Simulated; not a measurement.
VIr: frozen-core PAW against all-electron methods

```
CELL_PARAMETERS angstrom
2.89550 -3.37800 0.00000
2.89550 3.37800 0.00000
0.00000 0.00000 2.79600
ATOMIC_POSITIONS crystal
V 0.28000 0.28000 0.00000
V 0.72000 0.72000 0.00000
Ir 0.78000 0.22000 0.50000
Ir 0.22000 0.78000 0.50000
```

Atoms are numbered in the order listed.

The geometry is COD entry 2310206, unchecked; take it as a test cell.

The magnetic state is the one reached from the start moments; no search over orders was made, so it needn't be the ground state.

No spin–orbit coupling, which matters for the heavy atoms here.

Methods: DFT, PBE, PAW with the program's default frozen-core files, scalar-relativistic; DFT, PBE, all-electron LAPW, scalar-relativistic.

For PAW: a Γ-centred 8×8×13 k mesh, Fermi–Dirac smearing of 0.05 eV, cutoff 420 eV, spin-polarised from start moments V1 1.5, V2 1.5 μB. LAPW targets a basis error of 0.5 meV/atom. The runs share mesh, smearing and spin set-up. Plane-wave (PAW) pressures include the program's estimate of the Pulay term.

Stress and pressure are positive in compression.

Levels count from the Fermi level.

```json
{"quantity": "pressure (GPa)", "PAW": "4.03", "LAPW": "3.98"}
{"quantity": "stress xx (GPa)", "PAW": "2.12", "LAPW": "?"}
{"quantity": "stress yy (GPa)", "PAW": "6.56", "LAPW": "6.50"}
{"quantity": "stress zz (GPa)", "PAW": "?", "LAPW": "?"}
{"quantity": "force on V1, x (eV/Å)", "PAW": "1.147", "LAPW": "1.141"}
{"quantity": "force on Ir3, y (eV/Å)", "PAW": "0.054", "LAPW": "0.053"}
{"quantity": "moment of the cell (μB)", "PAW": "0.469", "LAPW": "0.476"}
{"quantity": "highest filled spin-up level at Γ (eV)", "PAW": "-0.069", "LAPW": "-0.071"}
{"quantity": "lowest empty spin-up level at Γ (eV)", "PAW": "0.083", "LAPW": "0.081"}
{"quantity": "highest filled spin-up level at Y (eV)", "PAW": "-0.674", "LAPW": "-0.678"}
{"quantity": "lowest empty spin-up level at Y (eV)", "PAW": "0.246", "LAPW": "0.243"}
{"quantity": "highest filled spin-up level at Σ0 (eV)", "PAW": "-0.768", "LAPW": "-0.772"}
{"quantity": "lowest empty spin-up level at Σ0 (eV)", "PAW": "0.245", "LAPW": "0.244"}
```

Question: What belongs in the row "stress zz (GPa)", column "LAPW"?

Answer: 3.37.

Question: Give the missing entry: row "stress xx (GPa)", column "LAPW".

Answer: 2.07.

Question: What belongs in the row "stress zz (GPa)", column "PAW"?

Answer: 3.42.

Cost: of two timed runs behind this (inputs of 4 atoms), the shorter needed 2.5 min of wall time and the longer 18 min, on one thread (processor not recorded). The program was a development build.
